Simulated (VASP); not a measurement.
A run of VASP 6.6.1 is set up as follows.

File INCAR:

```
SYSTEM = HfTe2
PREC     = Accurate       ! precision mode
ENCUT    = 520            ! plane-wave cutoff, eV
EDIFF    = 1E-6           ! SCF threshold, eV
ISMEAR   = -1             ! smearing method
SIGMA    = 0.05           ! smearing width, eV
LREAL    = .False.        ! projectors in reciprocal space
LASPH    = .True.         ! aspherical terms in the spheres
NELM     = 60             ! most SCF steps
ALGO     = Normal         ! electronic algorithm
ISIF     = 2              ! what is computed and relaxed
LWAVE    = .False.        ! write WAVECAR
LCHARG   = .False.        ! write CHGCAR
GGA      = PE             ! functional
NBANDS   = 18             ! bands
```

KPOINTS

```
regular mesh
0
Gamma
  8 8 4
  0 0 0
```

POSCAR

```
HfTe2
1.0
    4.0707023875      0.0000000000      0.0000000000
   -2.0353511938      3.5253316789      0.0000000000
    0.0000000000      0.0000000000      7.1702871910
Hf Te
1 2
Direct
    0.0000000000      0.0000000000      0.0000000000
    0.6666666667      0.3333333333      0.7526993500
    0.3333333333      0.6666666667      0.2473006500
```

Potentials or basis: VASP PAW PBE potentials, release 64 (Hf_pv, Te).

Command:

```console
$ cat potpaw_PBE.64/Hf_pv/POTCAR potpaw_PBE.64/Te/POTCAR > POTCAR
$ mpirun -np 1 vasp_std > vasp.out
```

(1) Estimate the band gap on the k mesh.

(2) What does it give for the pressure?

Answers

(1) none (metal or under the smearing width).

(2) -2.6 GPa.

Caveat: this functional lacks dispersion, which binds the layers, so the pressure and a relaxed spacing across them are unreliable.

Run time: the PBE single point behind this (3 atoms in its input) took 32 s on one MPI rank of Intel Xeon Platinum 8559C (Emerald Rapids). The host was shared, so the time is rough.
